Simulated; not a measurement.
# Ta2C (P-3m1): further runs

One crystal, Ta2C, is run at these levels: HSE03, RPBE+D4+U; tasks: projected density of states, single point, equation of state.

Everything below comes from runs of the program. Logs are shortened: lines on timing, memory, paths and dates and some standing lists are left out, and cuts for length are marked.

## Step 1: The crystal as given

It takes space group P-3m1 (No. 164, trigonal). Conventional cell: a = 3.106 Å, b = 3.106 Å, c = 4.946 Å, α = 90.00°, β = 90.00°, γ = 120.00°. Around Ta (site symmetry 3m) lie 3 C at 2.18 Å. C (site symmetry -3m) has 6 Ta at 2.18 Å as nearest neighbours.

## Step 2: Projected density of states, HSE03, collinear spin, antiferromagnetic start (cell strained at random at fixed volume)

input.yaml reads:

```yaml
crystal:
  lattice:
    - [3.075948, -0.062957, -0.037125]
    - [-1.592497, 2.75194, 0.028816]
    - [-0.059125, 0.018856, 4.941054]
  atoms:
    - { symbol: Ta, spin: 0.5, position_ang: [1.475574758, 0.889446099, 3.680714315] }
    - { symbol: Ta, spin: -0.5, position_ang: [-0.051248758, 1.818392901, 1.252030685] }
    - { symbol: C, position_ang: [0.0, 0.0, 0.0] }
hamiltonian:
  xc: { exchange: pbe, correlation: pbe, exx: { coeff: 0.25, omega: 0.3 } }
  pseudopotentials: { kind: paw }
magnetization:
  spin_polarized: true
kpoints:
  mp_grid: { grid: [6, 6, 4] }
scf:
  occupations: { method: fermi_dirac, width: 0.05 }
  n_extra_bands: 7
output:
  forces: true
  stress: true
  eigenvalues: true
  dos: { projected: true, de: 0.05 }
```

Potentials or basis: built-in PAW.

On the command line:

```console
> dft run input.yaml --threads 2 --pin off --max-ram 5120MiB --backend cpu --events-out ev --progress --plain --runs-dir out
```

The program printed:

```text
Warning: output.stress: scf.convergence.dr2_threshold = 1e-7 eV (the SCF's general default) is looser than the 3e-10 eV advised for a printed stress (1e-10 eV for each atom of the cell: 3). What an SCF threshold leaves in a stress goes as its square root, and in the free energy as the threshold itself, and one threshold admits the most on a small cell: of the crystals measured, under no hybrid functional and no lock of the moments, on runs that ended without the residual-converged pass, on stresses that held no estimate of that error, the worst erred by over 100 MPa in a component at 1e-7 eV an atom and by under 5 at 1e-10. Set scf.convergence.dr2_threshold to 3e-10 eV or tighter. The threshold is an SCF's pass mark: one that does not reach it within its budget of iterations ends unconverged, or closes short of it on a stop that the run arms, and scf.convergence.dr2_threshold's page says what that costs each kind of run
Warning: output.stress: scf.exx.energy_threshold = 1e-6 eV is looser than the 3e-8 eV advised for a stress under a hybrid functional (1e-8 eV for each atom of the cell: 3). Every SCF of the exchange loop can meet its threshold on dr2 while the loop round them stops early: no threshold on dr2 bounds what that leaves in the stress. Set scf.exx.energy_threshold to 3e-8 eV or tighter. The threshold is the loop's pass mark: a loop that does not reach it within its budget of cycles ends unconverged, and scf.exx.energy_threshold's page has the law
Warning: RAYON_NUM_THREADS=2 ignored (pool sized by the plan → 2); use --threads N
scf.n_extra_bands = 7 over 15 filled bands (N_el = 30.0): the run solves 22 bands
Engine: dft, x86_64-unknown-linux-gnu
Pseudopotentials: kind: paw
Pseudopotential: Ta, paw, valence charge 13, recommended cutoff 420 eV (normal), Ta.paw
Pseudopotential: C, paw, valence charge 4, recommended cutoff 420 eV (normal), C.paw
Functional definition: unnamed
  parameter a_1 = 0.25
  parameter omega_1 = 0.3/angstrom
  exchange = pbe_x + (-a_1)*pbe_x_sr(omega_1) + a_1*exact_x_sr(omega_1)
  correlation = pbe_c
Crystal: 3 atoms, lattice volume = 41.323 Å³
Basis set: ecut = 420 eV, 803 PW (Γ), exchange–correlation on 48×48×72 points (8 copies of the dense FFT grid, shifted against one another)
Bands: 22, of which v1, the nominal top of the filled ones, is band 15 counted from 1 (14 counted from 0)
Symmetry: 1 space group operations
Space group: P1 (ITA 1), of the structure as read, at distance tolerance 3.5e-5 Å
Magnetic group: BNS 2.6 (UNI 6), of the structure as read, at distance tolerance 3.5e-5 Å
k-points: 76 of 144 (time reversal used)
Non-local potential: Ta, projectors of the file, l = 0: 3, l = 1: 2, l = 2: 2, l = 3: 1
Non-local potential: C, projectors of the file, l = 0: 2, l = 1: 2, l = 2: 1
PAW form: soft (Blöchl's): semilocal exchange-correlation on the pseudo side does not see the compensation charge
PAW frozen core: Ta, regenerated for the run's functional, and the local potential with it (the file was generated under x = pbe(κ = 0.804, μ = 0.2195149727645171), c = pbe(β = 0.06672455060314922))
PAW frozen core: C, regenerated for the run's functional, and the local potential with it (the file was generated under x = pbe(κ = 0.804, μ = 0.2195149727645171), c = pbe(β = 0.06672455060314922))
PAW one-centre angular grid: Ta, 590 points (default); XC on 64 Gauss nodes
PAW one-centre angular grid: C, 110 points (default); XC on 64 Gauss nodes
Initial density: superposition of atomic densities (chi_scale 0.1, normalization cell, long waves kept (reshape's long-wave potential 0.02 eV rms))
Starting moments: Σ|m| = 1 μB on 2 of 3 sites
Starting magnetic order: antiferromagnet; an inversion exchanges its spin sublattices: spin-degenerate at every k-point
Initial wavefunctions: pseudopotential atomic-orbital guess
Functional: x = pbe(κ = 0.804, μ = 0.2195149727645171), c = pbe(β = 0.06672455060314922), warm-up for x = pbe(κ = 0.804, μ = 0.2195149727645171) + 0.25 (exact − pbe) at short range (hse, ω = 0.3 Å⁻¹), c = pbe(β = 0.06672455060314922)
iter 1 solved again at ethr=1.34e-2 eV; its pass at ethr=1.00e-1 eV (dr2=4.03e0 eV) is discarded
SCF iter   1: F=—  HF=-20118.157507 eV  |F-HF|=—  |Δ(HF+E_count)|=         —  Δρ=4.72e-2 (↑4.72e-2 ↓4.72e-2)  dr2=4.02e0  dr2_m=1.38e-1  M=-0.000 μB ∫|m|=0.183 μB  β_m=0.30  ethr=1.34e-2  ⟨swp⟩=2.0  Hψ=15335  notcnv=0
preconditioner: auto → Kerker (q_TF=auto, 2.586 Å⁻¹)  [metal: Δε(μ)=0.088 eV  Ē_g=9.141 eV  σ=0.050 eV  W_gap=0.37  n_scr=10 (ndim 8)  ℏωp=21.6 eV  f_vac=0.000  D(μ)=0.60/eV (n_scr^D=2)]
spin=Collinear: Kerker preconditioning applied to the charge; magnetization (m = ρ↑ − ρ↓) channel mixes plain (no charge-response kernel on spin).
[... 35 lines left out ...]
Frozen-core exchange: fock
SCF iter   1: F=—  HF=-20118.644657 eV  |F-HF|=—  |Δ(HF+E_count)|=         —  Δρ=5.12e-5 (↑5.11e-5 ↓5.12e-5)  dr2=1.88e-6  dr2_m=2.05e-11  M=-0.000 μB ∫|m|=0.000 μB  β_m=0.30  ethr=2.77e-7  ⟨swp⟩=5.0  Hψ=9860  notcnv=0
preconditioner: auto → Kerker (q_TF=auto, 2.586 Å⁻¹)  [metal: Δε(μ)=0.036 eV  Ē_g=9.655 eV  σ=0.050 eV  W_gap=0.18  n_scr=10 (ndim 8)  ℏωp=21.6 eV  f_vac=0.000  D(μ)=0.48/eV (n_scr^D=2)]
spin=Collinear: Kerker preconditioning applied to the charge; magnetization (m = ρ↑ − ρ↓) channel mixes plain (no charge-response kernel on spin).
SCF iter   2: F=—  HF=-20118.644658 eV  |F-HF|=—  |Δ(HF+E_count)|=   2.88e-7  Δρ=4.12e-5 (↑4.12e-5 ↓4.12e-5)  dr2=1.31e-6  dr2_m=2.70e-11  M=-0.000 μB ∫|m|=0.000 μB  β_m=0.65  ethr=6.03e-9  ⟨swp⟩=3.1  Hψ=6494  notcnv=0
SCF iter   3: F=—  HF=-20118.644657 eV  |F-HF|=—  |Δ(HF+E_count)|=   5.09e-7  Δρ=9.18e-6 (↑9.17e-6 ↓9.18e-6)  dr2=2.09e-7  dr2_m=1.86e-12  M=0.000 μB ∫|m|=0.000 μB  β_m=0.64  ethr=4.36e-9  ⟨swp⟩=3.2  Hψ=6639  notcnv=0  defer=3
SCF iter   4: F=—  HF=-20118.644657 eV  |F-HF|=—  |Δ(HF+E_count)|=   2.00e-8  Δρ=5.98e-6 (↑5.98e-6 ↓5.98e-6)  dr2=8.27e-8  dr2_m=4.84e-13  M=-0.000 μB ∫|m|=0.000 μB  β_m=0.82  ethr=6.03e-10  ⟨swp⟩=3.4  Hψ=6444  notcnv=0  defer=9
SCF iter   5: F=—  HF=-20118.644657 eV  |F-HF|=—  |Δ(HF+E_count)|=   2.28e-8  Δρ=1.33e-6 (↑1.33e-6 ↓1.33e-6)  dr2=3.07e-9  dr2_m=3.47e-14  M=0.000 μB ∫|m|=0.000 μB  β_m=0.84  ethr=2.72e-10  ⟨swp⟩=3.2  Hψ=6778  notcnv=0  defer=4
SCF iter   6: F=-20118.644657 eV  HF=-20118.644657 eV  |F-HF|=1.31e-10  |Δ(HF+E_count)|=  6.88e-10  Δρ=2.68e-7 (↑2.68e-7 ↓2.68e-7)  dr2=1.57e-10  dr2_m=7.98e-15  M=-0.000 μB ∫|m|=0.000 μB  ethr=9.66e-12  ⟨swp⟩=3.8  Hψ=8006  notcnv=0  defer=33
SCF 3 converged in 6 iterations: F = -20118.644657 eV  dr2 = 1.57e-10
  Residual-converged pass: ⟨swp⟩=3.0  Hψ=6737  notcnv=0  max |occ|·‖R‖ = 2.6e-7 eV (tolerance 2.7e-7 eV)  dr2=1.56e-10  dr2_m=8.16e-15  dr2_onsite=5.13e-12  max |Δocc| = 6.4e-13
hybrid outer 2: dexx = +7.484e-7 eV, tail = 9.56e-9 eV, Δε = 1.29e-3 eV (about 2.92e-5 eV left of the loop's levels), ΔF = 3.24e-3 eV/Å (tail 4.56e-4)
WARN: the starting moments were not kept: the SCF closed with an absolute magnetisation of 1.8e-7 μB, where they sum to 1 μB in size (2 sites). That is at most 0.1 of that sum. Measured as dr2_m measures the in/out step, that magnetisation stands 3.7e-15 eV from none, at or under the dr2_threshold of 1.0e-7 eV: it is no larger than a step whose dr2_m would equal this threshold. The system may hold no moment; this SCF shows only that its start led to no more than that. This SCF took its magnetisation from the state that an earlier stage of the run handed on, and the starting moments (crystal.atoms[].spin, magnetization.per_species, magnetization.initial_magnetization, or on a non-collinear deck that types none of these the spinor_matrix: blocks that start its atoms; where the total moment is fixed, keep their sum and leave initial_magnetization as it is) reach it only through that state. Under a hybrid functional, moments that its semilocal warm-up loses can be held through it (magnetization.spin_locking: {lock_spins: true, release_at_the_exchange_loop: true}, refused in a deck that types no crystal.atoms[].spin or magnetization.per_species, and beside md: or magnetic_configurations:, beside output.atomic_orbital_hamiltonian at one k-point under exchange of full range, and beside output.current_voltage). To try another start, change the starting moments or, where the run itself opened from a saved state (the deck's checkpoint.read, a session's seed or a resume), run it without that state.
this state was not tested for a lower state beside it, because the functional holds exact exchange (a hybrid, or Hartree-Fock), whose exchange loop this test does not read (fock_operator); the stability check (scf.self_checks: high) cannot read this state: a pseudopotential is PAW: the check reads norm-conserving sets alone
hybrid SCF converged: 2 outer / 11 inner (+11 warm-up), last move |dexx| = 7.48e-7 eV, tail = 9.56e-9 eV
Magnetization: -0.0000 μB (15.0000 up, 15.0000 down)
Absolute magnetization: 0.0000 μB (∫|ρ↑−ρ↓|, with the PAW one-centre terms)
Spin contamination: 0.0000 ħ² per cell (⟨S²⟩ above its minimum at these occupations)
Per-site moments (μB) at R_I (Å): [(1.6484457422232912e-8, 0.8944391307993693), (-2.3592167736232277e-8, 0.8944391307993692), (2.8393875660869445e-9, 0.8944391307993692)]
Free energy (F): -20118.644657 eV
Frozen-core exchange: fock
Harris-Foulkes:  -20118.644657 eV  (|F-HF|=1.31e-10)
Internal energy: -20118.640311 eV  (E = F + TS)
E sigma→0 (E₀):  -20118.642484 eV
Entropy (-TS):   -0.004346 eV (-1.449 meV/atom)
Fermi energy:    18.607275 eV
--- Per-component energies (eV) ---
  E_band       = -241.603302
  E_kinetic    = 818.065058
  E_local      = -1178.439741  (includes V_loc(G=0)·N_el)
  E_nonlocal   = 58.544479
  E_hartree    = 406.323662
  E_xc         = -394.120218
  E_vxc        = -377.778492  (∫ρ·V_xc dr)
  E_exx        = -75.886019  (= α·E_x^exact, valence–valence)
  E_paw        = -16908.476547  (= ΣΔE_a)
  E_vpaw       = -222.870175  (= ΣTr[D̂ρ^β])
  E_aug_tail   = 0.000297  (compensation charges beyond the density's cutoff)
  E_ewald      = -2837.926460
  E_core_change = -6.724822  (= ΣΔE_core)
  E_smearing   = -0.004346  (= −TS)
  E_closure    = 0.000000  (closes the sum)
  Σ components = -20118.644657   (vs F -20118.644657, Δ=0.00e0)
--- Forces (eV/Å), atoms counted from 1 ---
  atom   1  Ta    -0.22732516     0.04183970    -0.29729502
  atom   2  Ta     0.22732502    -0.04183934     0.29729400
  atom   3  C     -0.00000009    -0.00000003     0.00000047
  max |Σ_I F_I| component: 5.48e-7 eV/Å
--- Stress (GPa, compression-positive) ---
        3.905508       6.249060       2.798929
        6.249060      -4.336130      -2.125413
        2.798929      -2.125413      -0.156385
  P = ⅓ Tr σ = -0.1957 GPa (-1.957 kbar)
--- Band table (eV; the first three rows and the last of 152) ---
  k-point 0 ↑: bands = ["-52.9560", "-52.8736", "-18.6473", "-17.8556", "-17.8046", "-17.7420", "-17.6881", "-17.6245", "3.8669", "10.7947", "14.1005", "14.6658", "14.8004", "18.6013", "18.7848", "19.6494", "19.7939", "20.0639", "20.9830", "21.4579", "21.8892", "26.3921"]
  k-point 1 ↑: bands = ["-52.9440", "-52.8857", "-18.5079", "-17.8399", "-17.7977", "-17.7748", "-17.7558", "-17.7042", "4.1165", "10.3341", "13.9662", "14.5208", "15.3197", "17.8476", "18.3000", "19.2235", "20.4837", "20.6865", "21.7721", "22.2389", "22.8201", "24.9977"]
  k-point 2 ↑: bands = ["-52.9152", "-52.9147", "-18.2024", "-18.1076", "-17.8105", "-17.7891", "-17.7448", "-17.7442", "4.3964", "9.8670", "13.8466", "14.3958", "16.4998", "16.5462", "17.9356", "18.8570", "21.6914", "21.9132", "22.2149", "22.7401", "23.4911", "24.1889"]
  k-point 75 ↓: bands = ["-52.8776", "-52.8691", "-18.6027", "-18.5824", "-17.9271", "-17.9121", "-17.8766", "-17.8293", "5.5910", "10.8575", "13.3086", "14.5940", "15.6218", "16.9049", "17.1077", "20.0554", "20.5469", "23.1461", "23.6896", "24.2095", "24.2942", "26.8567"]
```

Wall time 63 s (2 threads of Intel Xeon 6975P-C (Granite Rapids), shared host); peak memory 1.8 GiB.

Results:

```
Free energy                          : -20118.6447 eV
Pressure                             : -0.2 GPa
Largest force                        : 0.377 eV/Å
Band gap on the k mesh               : none (metal or under the smearing width)
Net moment                           : 0.00 μB per cell
Absolute moment                      : 0.00 μB per cell
Density of states at the Fermi level : 0.05 states/eV per cell
```

Forces on the atoms (eV/Å):
```
Ta  -0.227  0.042 -0.297
Ta   0.227 -0.042  0.297
C    0.000  0.000  0.000
```

States per cell in windows of 1 eV (zero at the Fermi level; states under -8 eV left out):
```csv
from (eV),up,down,Ta 5d up,Ta 5d down,C 2p up,C 2p down,Ta 6s up,Ta 6s down
-8.0,0.79,0.79,0.28,0.28,0.33,0.33,0.14,0.14
-7.0,0.23,0.23,0.09,0.09,0.10,0.10,0.03,0.03
-6.0,1.16,1.16,0.47,0.47,0.58,0.58,0.06,0.06
-5.0,0.79,0.79,0.34,0.34,0.43,0.43,0.01,0.01
-4.0,0.59,0.59,0.44,0.44,0.04,0.04,0.08,0.08
-3.0,1.12,1.12,0.86,0.86,0.08,0.08,0.11,0.11
-2.0,0.96,0.96,0.76,0.76,0.08,0.08,0.06,0.06
-1.0,0.33,0.33,0.28,0.28,0.02,0.02,0.02,0.02
0.0,0.40,0.40,0.37,0.37,0.02,0.02,0.00,0.00
1.0,0.65,0.65,0.58,0.58,0.05,0.05,0.01,0.01
2.0,1.05,1.05,0.89,0.89,0.10,0.10,0.02,0.02
3.0,1.07,1.07,0.90,0.90,0.11,0.11,0.02,0.02
4.0,1.04,1.04,0.90,0.90,0.09,0.09,0.02,0.02
5.0,1.06,1.06,0.81,0.81,0.12,0.12,0.05,0.05
6.0,0.81,0.81,0.51,0.51,0.11,0.11,0.06,0.06
7.0,0.68,0.68,0.35,0.35,0.12,0.12,0.06,0.06
```

Caveat: the k mesh is coarse (spacing up to 0.40 Å⁻¹), so the values aren't converged, least of all with exact exchange; the magnetic or orbital state may not be the lowest; the PAW data sets come from PBE, with cores solved anew for the run's functional, which leaves a small shift of forces and pressure; the starting moments weren't kept; the thresholds are loose for stress. Spin-orbit coupling is left out, which matters for the levels of Ta.

[end of part 1 of 2]
